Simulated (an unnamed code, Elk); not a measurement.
## Deep levels in NdSb

```yaml
crystal:
  lattice:
    - [0.00000, 3.16500, 3.16500]
    - [3.16500, 0.00000, 3.16500]
    - [3.16500, 3.16500, 0.00000]
  atoms:
    - { symbol: Nd, position: [0.00000, 0.00000, 0.00000] }
    - { symbol: Sb, position: [0.50000, 0.50000, 0.50000] }
```

Atoms are numbered in the order listed.

The cell is COD entry 1538787, as deposited and not checked against the literature; nothing was relaxed.

Semilocal functionals without a Hubbard term describe localised f shells poorly; where the shell is localised, the real material differs.

Runs of this kind can end on a higher state of the open shell or of the magnetic order, so this needn't be the ground state of the method.

Level of theory: DFT, PBE, all-electron APW+lo, Dirac cores, scalar-relativistic bands (Elk 11.2.3 with local patches).

Settings: a Γ-centred 9×9×9 k mesh, Fermi–Dirac smearing of 0.0544 eV, R·Kmax = 8 on the mean sphere radius, lmax = 10, spin-polarised from start moments Nd1 up, ending with a cell moment of 3.10 μB; the unnamed code's LAPW agrees with Elk's plain run of this crystal in finding no gap and within 0.2 μB a magnetic atom in the moment (where the two part, Elk's levels and gaps are left out).

Levels are Kohn–Sham eigenvalues in eV below the Fermi level. Cores are solved by the Dirac equation on point nuclei, without Breit or QED terms; the bands are scalar-relativistic. These are initial-state values: measured binding energies are usually larger (except deep s levels of the heaviest atoms), while splittings and shifts carry over better.

Sb2 (sphere radius 2.60 bohr, 49.20 e inside): 1s 30279.2, 2s 4601.1, 2p1/2 4304.0, 2p3/2 4052.2, 3s 897.27, 3p1/2 775.86, 3p3/2 729.39, 3d3/2 515.09, 3d5/2 505.43, 4s 142.71, 4p1/2 101.67, 4p3/2 93.08

Problem. List the core levels of Nd1.

Solution. 1s 43361.5, 2s 7008.9, 2p1/2 6630.2, 2p3/2 6110.2, 3s 1519.86, 3p1/2 1358.27, 3p3/2 1254.46, 3d3/2 973.24, 3d5/2 950.81, 4s 300.96, 4p1/2 239.94, 4p3/2 217.34, 4d3/2 117.03, 4d5/2 113.02.

Problem. What are the spin–orbit splittings of the core shells of Nd1?

Solution. 2p 520.0 eV, 3p 103.8 eV, 3d 22.4 eV, 4p 22.6 eV, 4d 4.0 eV.

Wall time of the runs with 2 atoms in the input: unnamed code, 2.1 min on one thread (processor not recorded). The unnamed code was a development build.
